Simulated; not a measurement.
# BeTe (F-43m): settings compared

One crystal, BeTe, is run at these levels: LDA, PBE; tasks: elastic constants, band structure.

All numbers are computed with an electronic-structure code; they aren't measurements. Logs are shortened: lines on timing, memory, paths and dates and some standing lists are left out, and cuts for length are marked.

## 1. The structure

Symmetry: F-43m, No. 216, cubic system. Conventional cell: a = 5.540 Å, b = 5.540 Å, c = 5.540 Å, α = 90.00°, β = 90.00°, γ = 90.00°. Te (site symmetry -43m) has 4 Be at 2.40 Å as nearest neighbours. Be (site symmetry -43m) has 4 Te at 2.40 Å as nearest neighbours.

## 2. Elastic constants, LDA

input.yaml

```yaml
crystal:
  lattice:
    - [0.0, 2.77, 2.77]
    - [2.77, 0.0, 2.77]
    - [2.77, 2.77, 0.0]
  atoms:
    - { symbol: Te, position: [0.75, 0.75, 0.75] }
    - { symbol: Be, position: [0.0, 0.0, 0.0] }
hamiltonian:
  xc: lda
  pseudopotentials: { kind: paw }
kpoints:
  mp_grid: { grid: [7, 7, 7] }
scf:
  occupations: { method: fixed }
output:
  forces: true
  stress: true
elastic:
  mode: relaxed_ion
  stencil: two_point
```

Potentials or basis: built-in PAW.

On the command line:

```sh
$ dft run input.yaml --threads 2 --pin off --max-ram 5120MiB --backend cpu --events-out ev --progress --plain --runs-dir out
```

The log of the run:

```text
Warning: RAYON_NUM_THREADS=2 ignored (pool sized by the plan → 2); use --threads N
Engine: dft, aarch64-unknown-linux-gnu
Pseudopotentials: kind: paw
Pseudopotential: Te, paw, valence charge 16, recommended cutoff 420 eV (normal), Te.paw
Pseudopotential: Be, paw, valence charge 2, recommended cutoff 420 eV (normal), Be.paw
Functional definition: SPW92
  exchange = slater_x
  correlation = pw_c
Crystal: 2 atoms, lattice volume = 42.508 Å³
Basis set: ecut = 420 eV, 869 PW (Γ)
Bands: 13, of which v1, the nominal top of the filled ones, is band 9 counted from 1 (8 counted from 0)
Symmetry: 24 space group operations
Space group: F-43m (ITA 216), of the structure as read, at distance tolerance 3.5e-5 Å
k-points: 20 of 343 (time reversal used)
Non-local potential: Te, projectors of the file, l = 0: 2, l = 1: 2, l = 2: 2, l = 3: 2
Non-local potential: Be, projectors of the file, l = 0: 2, l = 1: 2, l = 2: 1
PAW form: soft (Blöchl's): semilocal exchange-correlation on the pseudo side does not see the compensation charge
PAW frozen core: Te, regenerated for the run's functional, and the local potential with it (the file was generated under x = pbe(κ = 0.804, μ = 0.2195149727645171), c = pbe(β = 0.06672455060314922))
PAW frozen core: Be, regenerated for the run's functional, and the local potential with it (the file was generated under x = pbe(κ = 0.804, μ = 0.2195149727645171), c = pbe(β = 0.06672455060314922))
PAW one-centre angular grid: Te, 590 points (default); XC on 64 Gauss nodes
PAW one-centre angular grid: Be, 110 points (default); XC on 64 Gauss nodes
Initial density: superposition of atomic densities (neutral atoms: chi_scale 0, normalization atom), corrected by the library's trained network
Initial wavefunctions: pseudopotential atomic-orbital guess
Functional: x = slater, c = lda
SCF iter   1: F=—  HF=-6916.152269 eV  |F-HF|=—  |Δ(HF+E_count)|=         —  Δρ=4.82e-3  dr2=7.58e-3  ethr=1.77e-3  ⟨swp⟩=5.2  Hψ=1403  notcnv=0  defer=29
preconditioner: auto → none  [insulator: Δε(μ)=1.875 eV  Ē_g=10.544 eV  n_scr=14 (ndim 8)  ℏωp=16.1 eV  f_vac=0.007  ε∞_Penn≈3.3]
SCF iter   2: F=—  HF=-6916.149668 eV  |F-HF|=—  |Δ(HF+E_count)|=   2.60e-3  Δρ=1.98e-3  dr2=6.31e-4  ethr=4.21e-5  ⟨swp⟩=2.4  Hψ=488  notcnv=0  defer=35
SCF iter   3: F=—  HF=-6916.149367 eV  |F-HF|=—  |Δ(HF+E_count)|=   3.02e-4  Δρ=7.47e-4  dr2=1.06e-4  ethr=3.51e-6  ⟨swp⟩=2.0  Hψ=485  notcnv=0  defer=35
SCF iter   4: F=—  HF=-6916.149355 eV  |F-HF|=—  |Δ(HF+E_count)|=   1.17e-5  Δρ=1.21e-4  dr2=3.71e-6  ethr=5.90e-7  ⟨swp⟩=1.8  Hψ=322  notcnv=0  defer=20
SCF iter   5: F=—  HF=-6916.149354 eV  |F-HF|=—  |Δ(HF+E_count)|=   1.22e-6  Δρ=1.31e-5  dr2=7.39e-8  ethr=2.06e-8  ⟨swp⟩=2.1  Hψ=440  notcnv=0  defer=9
SCF iter   6: F=—  HF=-6916.149354 eV  |F-HF|=—  |Δ(HF+E_count)|=   1.90e-7  Δρ=9.26e-7  dr2=2.01e-10  ethr=4.11e-10  ⟨swp⟩=3.0  Hψ=442  notcnv=0
SCF iter   7: F=—  HF=-6916.149354 eV  |F-HF|=—  |Δ(HF+E_count)|=  5.00e-11  Δρ=5.48e-8  dr2=5.55e-13  ethr=1.12e-12  ⟨swp⟩=2.4  Hψ=435  notcnv=0
SCF iter   8: F=-6916.149354 eV  HF=-6916.149354 eV  |F-HF|=9.09e-13  |Δ(HF+E_count)|=  2.73e-12  Δρ=1.58e-9  dr2=4.49e-16  ethr=1.00e-12  ⟨swp⟩=6.0  Hψ=1105  notcnv=0
SCF 1 converged in 8 iterations: F = -6916.149354 eV  dr2 = 4.49e-16
Crystal: 2 atoms, lattice volume = 42.423 Å³
Symmetry: 8 space group operations
k-points: 40 of 343 (time reversal used)
Initial density: handed on by an earlier stage of this run
Initial wavefunctions: those handed on with the density
iter 1 solved again at ethr=1.12e-7 eV; its pass at ethr=3.10e-3 eV (dr2=2.01e-5 eV) is discarded
SCF iter   1: F=—  HF=-6916.149031 eV  |F-HF|=—  |Δ(HF+E_count)|=         —  Δρ=1.61e-4  dr2=1.96e-5  ethr=1.12e-7  ⟨swp⟩=2.0  Hψ=3051  notcnv=0  defer=67
preconditioner: auto → none  [insulator: Δε(μ)=1.823 eV  Ē_g=10.534 eV  n_scr=14 (ndim 8)  ℏωp=16.1 eV  f_vac=0.005  ε∞_Penn≈3.3]
SCF iter   2: F=—  HF=-6916.149026 eV  |F-HF|=—  |Δ(HF+E_count)|=   5.50e-6  Δρ=4.23e-5  dr2=1.05e-6  ethr=1.09e-7  ⟨swp⟩=2.0  Hψ=629  notcnv=0  defer=40
SCF iter   3: F=—  HF=-6916.149023 eV  |F-HF|=—  |Δ(HF+E_count)|=   2.56e-6  Δρ=1.57e-5  dr2=9.16e-8  ethr=5.81e-9  ⟨swp⟩=2.1  Hψ=706  notcnv=0  defer=14
SCF iter   4: F=—  HF=-6916.149023 eV  |F-HF|=—  |Δ(HF+E_count)|=   7.72e-9  Δρ=4.30e-6  dr2=5.19e-9  ethr=5.09e-10  ⟨swp⟩=2.2  Hψ=892  notcnv=0  defer=14
SCF iter   5: F=—  HF=-6916.149023 eV  |F-HF|=—  |Δ(HF+E_count)|=  8.81e-10  Δρ=6.23e-7  dr2=8.96e-11  ethr=2.88e-11  ⟨swp⟩=1.7  Hψ=636  notcnv=0  defer=14
SCF iter   6: F=—  HF=-6916.149023 eV  |F-HF|=—  |Δ(HF+E_count)|=  2.46e-11  Δρ=3.81e-8  dr2=2.85e-13  ethr=4.98e-13 (applied; sched 1.00e-12)  ⟨swp⟩=2.0  Hψ=618  notcnv=0  defer=14
SCF iter   7: F=-6916.149023 eV  HF=-6916.149023 eV  |F-HF|=9.09e-13  |Δ(HF+E_count)|=  2.73e-12  Δρ=4.29e-9  dr2=7.49e-15  ethr=1.00e-12  ⟨swp⟩=4.8  Hψ=1767  notcnv=0
SCF 2 converged in 7 iterations: F = -6916.149023 eV  dr2 = 7.49e-15
Crystal: 2 atoms, lattice volume = 42.593 Å³
iter 1 solved again at ethr=2.01e-10 eV; its pass at ethr=3.10e-3 eV (dr2=3.61e-8 eV) is discarded
SCF iter   1: F=—  HF=-6916.149577 eV  |F-HF|=—  |Δ(HF+E_count)|=         —  Δρ=6.41e-5  dr2=3.61e-8  ethr=2.01e-10  ⟨swp⟩=1.9  Hψ=2883  notcnv=0  defer=43
preconditioner: auto → none  [insulator: Δε(μ)=1.840 eV  Ē_g=10.513 eV  n_scr=14 (ndim 8)  ℏωp=16.1 eV  f_vac=0.006  ε∞_Penn≈3.3]
[... 9 lines left out ...]
SCF iter   1: F=—  HF=-6916.149692 eV  |F-HF|=—  |Δ(HF+E_count)|=         —  Δρ=1.56e-3  dr2=7.40e-4  ethr=5.59e-6  ⟨swp⟩=2.0  Hψ=6433  notcnv=0  defer=124
preconditioner: auto → none  [insulator: Δε(μ)=1.833 eV  Ē_g=10.523 eV  n_scr=14 (ndim 8)  ℏωp=16.1 eV  f_vac=0.005  ε∞_Penn≈3.3]
SCF iter   2: F=—  HF=-6916.149358 eV  |F-HF|=—  |Δ(HF+E_count)|=   3.34e-4  Δρ=6.40e-4  dr2=8.04e-5  ethr=4.11e-6  ⟨swp⟩=2.5  Hψ=1280  notcnv=0  defer=127
SCF iter   3: F=—  HF=-6916.149321 eV  |F-HF|=—  |Δ(HF+E_count)|=   3.68e-5  Δρ=1.01e-4  dr2=1.12e-6  ethr=4.47e-7  ⟨swp⟩=2.0  Hψ=1318  notcnv=0  defer=73
SCF iter   4: F=—  HF=-6916.149321 eV  |F-HF|=—  |Δ(HF+E_count)|=   1.90e-7  Δρ=1.44e-5  dr2=7.32e-8  ethr=6.23e-9  ⟨swp⟩=2.0  Hψ=1354  notcnv=0  defer=51
SCF iter   5: F=—  HF=-6916.149321 eV  |F-HF|=—  |Δ(HF+E_count)|=   2.36e-8  Δρ=3.11e-6  dr2=2.54e-9  ethr=4.07e-10  ⟨swp⟩=2.0  Hψ=1407  notcnv=0  defer=51
SCF iter   6: F=—  HF=-6916.149321 eV  |F-HF|=—  |Δ(HF+E_count)|=  2.97e-10  Δρ=4.43e-7  dr2=4.38e-11  ethr=1.41e-11  ⟨swp⟩=2.0  Hψ=1406  notcnv=0  defer=51
SCF iter   7: F=—  HF=-6916.149321 eV  |F-HF|=—  |Δ(HF+E_count)|=  3.09e-11  Δρ=5.04e-8  dr2=1.51e-12  ethr=2.43e-13 (applied; sched 1.00e-12)  ⟨swp⟩=2.1  Hψ=1135  notcnv=0  defer=51
SCF iter   8: F=—  HF=-6916.149321 eV  |F-HF|=—  |Δ(HF+E_count)|=    0.00e0  Δρ=1.57e-8  dr2=1.19e-13  ethr=1.00e-12  ⟨swp⟩=5.4  Hψ=3098  notcnv=0
SCF iter   9: F=-6916.149321 eV  HF=-6916.149321 eV  |F-HF|=0.00e0  |Δ(HF+E_count)|=  2.73e-12  Δρ=3.24e-9  dr2=2.01e-15  ethr=1.00e-12  ⟨swp⟩=4.1  Hψ=2500  notcnv=0
SCF 4 converged in 9 iterations: F = -6916.149321 eV  dr2 = 2.01e-15
relax step   1: F+E_penalty+E_count = -6916.14932097 eV  Δ(F+E_penalty+E_count) = +0.000e0 eV  max|allowed force component| = 1.079e-2 eV/Å  Δτ_max = 0.0000 Å  (9 SCF iters, accepted)
iter 1 solved again at ethr=8.73e-9 eV; its pass at ethr=3.10e-3 eV (dr2=1.57e-6 eV) is discarded
SCF iter   1: F=—  HF=-6916.149329 eV  |F-HF|=—  |Δ(HF+E_count)|=         —  Δρ=7.16e-5  dr2=1.72e-6  ethr=8.73e-9  ⟨swp⟩=2.4  Hψ=4577  notcnv=0  defer=92
SCF iter   2: F=—  HF=-6916.149328 eV  |F-HF|=—  |Δ(HF+E_count)|=   4.01e-7  Δρ=3.08e-5  dr2=2.56e-7  ethr=8.73e-9  ⟨swp⟩=2.1  Hψ=1060  notcnv=0  defer=92
SCF iter   3: F=—  HF=-6916.149328 eV  |F-HF|=—  |Δ(HF+E_count)|=   3.49e-8  Δρ=6.87e-6  dr2=1.37e-8  ethr=1.42e-9  ⟨swp⟩=2.0  Hψ=1354  notcnv=0  defer=92
[... 28 lines left out ...]
SCF 8 converged in 9 iterations: F = -6916.149321 eV  dr2 = 2.06e-15
relax step   1: F+E_penalty+E_count = -6916.14932097 eV  Δ(F+E_penalty+E_count) = +0.000e0 eV  max|allowed force component| = 1.079e-2 eV/Å  Δτ_max = 0.0000 Å  (9 SCF iters, accepted)
iter 1 solved again at ethr=5.21e-9 eV; its pass at ethr=3.10e-3 eV (dr2=9.37e-7 eV) is discarded
SCF iter   1: F=—  HF=-6916.149329 eV  |F-HF|=—  |Δ(HF+E_count)|=         —  Δρ=5.53e-5  dr2=1.03e-6  ethr=5.21e-9  ⟨swp⟩=2.4  Hψ=4500  notcnv=0  defer=46
SCF iter   2: F=—  HF=-6916.149329 eV  |F-HF|=—  |Δ(HF+E_count)|=   2.39e-7  Δρ=2.38e-5  dr2=1.52e-7  ethr=5.21e-9  ⟨swp⟩=2.1  Hψ=1060  notcnv=0  defer=47
SCF iter   3: F=—  HF=-6916.149329 eV  |F-HF|=—  |Δ(HF+E_count)|=   2.08e-8  Δρ=5.30e-6  dr2=8.19e-9  ethr=8.47e-10  ⟨swp⟩=2.0  Hψ=1353  notcnv=0  defer=47
SCF iter   4: F=—  HF=-6916.149329 eV  |F-HF|=—  |Δ(HF+E_count)|=   2.15e-9  Δρ=8.59e-7  dr2=2.02e-10  ethr=4.55e-11  ⟨swp⟩=2.0  Hψ=1389  notcnv=0  defer=47
SCF iter   5: F=—  HF=-6916.149329 eV  |F-HF|=—  |Δ(HF+E_count)|=  9.09e-13  Δρ=8.96e-8  dr2=1.74e-12  ethr=1.12e-12  ⟨swp⟩=2.3  Hψ=1080  notcnv=0  defer=47
SCF iter   6: F=-6916.149329 eV  HF=-6916.149329 eV  |F-HF|=9.09e-13  |Δ(HF+E_count)|=  9.09e-13  Δρ=9.66e-9  dr2=2.46e-14  ethr=1.00e-12  ⟨swp⟩=5.0  Hψ=2970  notcnv=0
SCF 9 converged in 6 iterations: F = -6916.149329 eV  dr2 = 2.46e-14
relax step   2: F+E_penalty+E_count = -6916.14932892 eV  Δ(F+E_penalty+E_count) = -7.954e-6 eV  max|allowed force component| = 1.209e-7 eV/Å  Δτ_max = 0.0007 Å  (6 SCF iters, accepted)
iter 1 solved again at ethr=1.00e-12 eV; its pass at ethr=3.10e-3 eV (dr2=3.25e-14 eV) is discarded
SCF iter   1: F=—  HF=-6916.149329 eV  |F-HF|=—  |Δ(HF+E_count)|=         —  Δρ=9.65e-9  dr2=2.47e-14  ethr=1.00e-12  ⟨swp⟩=2.5  Hψ=4552  notcnv=0  defer=1
SCF iter   2: F=-6916.149329 eV  HF=-6916.149329 eV  |F-HF|=1.82e-12  |Δ(HF+E_count)|=  2.73e-12  Δρ=4.27e-9  dr2=3.23e-15  ethr=1.00e-12  ⟨swp⟩=5.0  Hψ=2717  notcnv=0
SCF 10 converged in 2 iterations: F = -6916.149329 eV  dr2 = 3.23e-15
SCF converged after 8 iterations
Free energy (F): -6916.149354 eV
Harris-Foulkes:  -6916.149354 eV  (|F-HF|=9.09e-13)
Internal energy: -6916.149354 eV  (E = F + TS)
E sigma→0 (E₀):  -6916.149354 eV
Fermi energy:    7.823660 eV
--- Per-component energies (eV) ---
  E_band       = -262.103101
  E_kinetic    = 202.502374
  E_local      = -1335.378679  (includes V_loc(G=0)·N_el)
  E_nonlocal   = -299.240064
  E_hartree    = 840.748947
  E_xc         = -143.468442
  E_vxc        = -125.802507  (∫ρ·V_xc dr)
  E_paw        = -4566.106421  (= ΣΔE_a)
  E_vpaw       = -385.681896  (= ΣTr[D̂ρ^β])
  E_aug_tail   = -0.000224  (compensation charges beyond the density's cutoff)
  E_ewald      = -1615.915793
  E_core_change = 0.708948  (= ΣΔE_core)
  E_smearing   = -0.000000  (= −TS)
  E_closure    = 0.000000  (closes the sum)
  Σ components = -6916.149354   (vs F -6916.149354, Δ=0.00e0)
--- Forces (eV/Å), atoms counted from 1 ---
  atom   1  Te    -0.00000000     0.00000000    -0.00000000
  atom   2  Be    -0.00000000     0.00000000    -0.00000000
  max |Σ_I F_I| component: 2.87e-16 eV/Å
--- Stress (GPa, compression-positive) ---
        0.521080      -0.000000      -0.000000
       -0.000000       0.521080       0.000000
       -0.000000       0.000000       0.521080
  P = ⅓ Tr σ = 0.5211 GPa (5.211 kbar)
--- Band table (eV; the first three rows and the last of 20) ---
  k-point 0: bands = ["-28.4071", "-28.4071", "-28.4071", "-28.3899", "-28.3899", "-4.8547", "7.8237", "7.8237", "7.8237", "11.4029", "11.4029", "11.4029", "11.8772"]
  k-point 1: bands = ["-28.4066", "-28.4063", "-28.4063", "-28.3897", "-28.3897", "-4.6513", "6.1392", "7.5038", "7.5038", "11.3839", "11.8589", "11.8589", "13.4438"]
  k-point 2: bands = ["-28.4056", "-28.4048", "-28.4048", "-28.3893", "-28.3893", "-4.1060", "3.7907", "6.9780", "6.9780", "11.1726", "12.4006", "12.4006", "15.3454"]
  k-point 19: bands = ["-28.4050", "-28.4027", "-28.3993", "-28.3907", "-28.3879", "-2.8970", "3.0329", "3.6734", "4.9246", "11.7302", "13.8009", "14.1632", "14.8048"]
--- Elastic constants: 2 strain directions × 2 members + reference (group order 24) ---
  dense FFT box of the reference and of every strained cell: 27×27×27
  strains applied: 11, 23; error gains: componentwise 1.00 (the most a stress slope's error grows in a printed constant), spectral 1.73 (1 for all six strains in a standard setting)
  C = ∂σ_k/∂η_j (tension-positive GPa; Voigt order 11 22 33 23 13 12):
       108.046     44.697     44.697      0.000     -0.000     -0.000
        44.697    108.046     44.697      0.000      0.000      0.000
        44.697     44.697    108.046      0.000      0.000     -0.000
         0.000     -0.000     -0.000     54.000     -0.000      0.000
         0.000      0.000     -0.000      0.000     54.000     -0.000
        -0.000      0.000     -0.000     -0.000     -0.000     54.000
  reference stress σ⁰ (GPa):     -0.521     -0.521     -0.521     -0.000      0.000      0.000
  C* (energy form; C + prestress term) asymmetry max|C*_kj − C*_jk| = 1.421e-14 GPa — a small one proves nothing (zero by symmetry where the batch's group is 432, −43m or m−3m); a large one is finite-difference/SCF noise where every solve meets its electron count
  moduli (Voigt/Reuss/Hill, GPa): K = 65.81/65.81/65.81   G = 45.07/42.12/43.60   E = 107.13   ν = 0.229
  mechanically stable: yes (min eigenvalue of sym C = 54.00 GPa)
  strain η (Voigt 11):  stress-route row diagonal C_11 = 108.05 GPa, energy-path curvature d²(F+E_count+ΔE)/dδ²/Ω₀ = 108.05 GPa
         δ    σ_11 (GPa)             F (eV)   n_scf  n_hpsi   n_pw
    -2.000e-3      -0.7377       -6916.1490231       7    8623    869   relax 0 steps, max|allowed force component| 4.86e-17 eV/Å
     2.000e-3      -0.3055       -6916.1495795       5    6817    869   relax 0 steps, max|allowed force component| 4.86e-17 eV/Å
  strain η (Voigt 23):  stress-route row diagonal C_44 = 54.00 GPa, energy-path curvature d²(F+E_count+ΔE)/dδ²/Ω₀ = 54.25 GPa
         δ    σ_23 (GPa)             F (eV)   n_scf  n_hpsi   n_pw
    -2.000e-3      -0.1080       -6916.1493289       2    7738    869   relax 3 steps, max|allowed force component| 4.14e-8 eV/Å
     2.000e-3       0.1080       -6916.1493289       2    7782    869   relax 2 steps, max|allowed force component| 1.21e-7 eV/Å
```

Run time: 15 s. Hardware: 2 threads of Arm Neoverse V1, shared host; peak memory 0.35 GiB.

Results:

* Free energy: -6916.1494 eV
* Pressure: 0.5 GPa
* Band gap on the k mesh: 1.84 eV, indirect (least direct gap 3.58 eV)
* Elastic constants C11, C12, C44: 108, 45, 54 GPa
* Voigt bulk modulus: 66 GPa

Levels at points of the mesh, in eV from the valence-band top:
```tsv
k point	band 7	band 8	band 9	band 10	band 11	band 12
(0.00, 0.00, 0.00)	0.00	0.00	0.00	3.58	3.58	3.58
```

Elastic tensor in Voigt notation (GPa, in the Cartesian axes of the cell as first typed):
```
108  45  45   0   0   0
 45 108  45   0   0   0
 45  45 108   0   0   0
  0   0   0  54   0   0
  0   0   0   0  54   0
  0   0   0   0   0  54
```

Caveat: odd divisions of the mesh miss points on the zone boundary, where band edges often lie, so the gap on the mesh can be too wide; spin-orbit coupling is left out, which moves the levels of the heavy elements; the PAW data sets come from PBE, with cores solved anew for the run's functional, which leaves a small shift of forces and pressure. A k mesh can miss the band edges.

(Part 1 of 2 ends here.)
